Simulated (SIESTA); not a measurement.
**CuO (Tenorite) under changes of volume**

One of the cells (10.338 Å³/atom); the others are scaled copies at fixed shape and fractional positions:

```
CELL_PARAMETERS angstrom
2.35736 -1.72263 0.00000
2.35736 1.72263 0.00000
-0.85566 0.00000 5.09137
ATOMIC_POSITIONS crystal
Cu 0.50000 0.00000 0.50000
Cu 0.00000 0.50000 0.00000
O 0.41840 0.58160 0.75000
O 0.58160 0.41840 0.25000
```

```yaml
Program: SIESTA 5.4.2
Functional: PBEsol
Potentials_or_basis: PseudoDojo 0.4 standard (PBEsol files)
Basis: DZP (energy shift 0.003 Ry; two zetas on semicore shells)
Grid_cutoff: 800 Ry
Energy_shift: 0.003 Ry
k_mesh: 10 × 10 × 5
Occupations: fermi-dirac, width 0.05 eV
Spin: no spin polarisation
```

```csv
volume (Å³/atom),energy over the lowest point (meV/atom),pressure (GPa),largest force (eV/Å)
9.527,16.51,11.1,0.013
9.730,?,?,?
9.932,0.00,2.3,0.140
10.338,3.65,-4.8,0.266
10.540,11.59,-7.7,0.323
10.743,23.11,-10.4,0.373
```

Task: What does the run at 9.730 Å³/atom give?

Result: Energy over the lowest point 5.47 meV/atom; pressure 6.5 GPa; largest force 0.066 eV/Å.

Worked out: A Birch-Murnaghan fit of order 3 (a polynomial in V^(-2/3)) to the other rows has its minimum at 10.05 Å³/atom with B0 = V·E''(V) = 183 GPa and B' = 4.9 at fixed shape and positions, which overstates the stiffness. It gives 5.41 meV/atom at 9.730 Å³/atom, against the run's 5.47, and -dE/dV = 6.4 GPa, against 6.5.

Energies are extrapolated to zero smearing.

Caveats: short orbitals over semicore shells can move pressures by several GPa; the basis of atomic orbitals isn't converged, which shifts pressures, moduli and gaps; the run has no spin polarisation.

Cost: 6 timed runs behind this (PBEsol single point; inputs of 4 atoms) took 49 to 59 s of wall time each (median 53 s), on one thread of Intel Xeon Platinum 8488C (Sapphire Rapids). Launch command of the longest: `siesta CuO.fdf > CuO.out 2>&1`. The hosts were shared with other jobs.
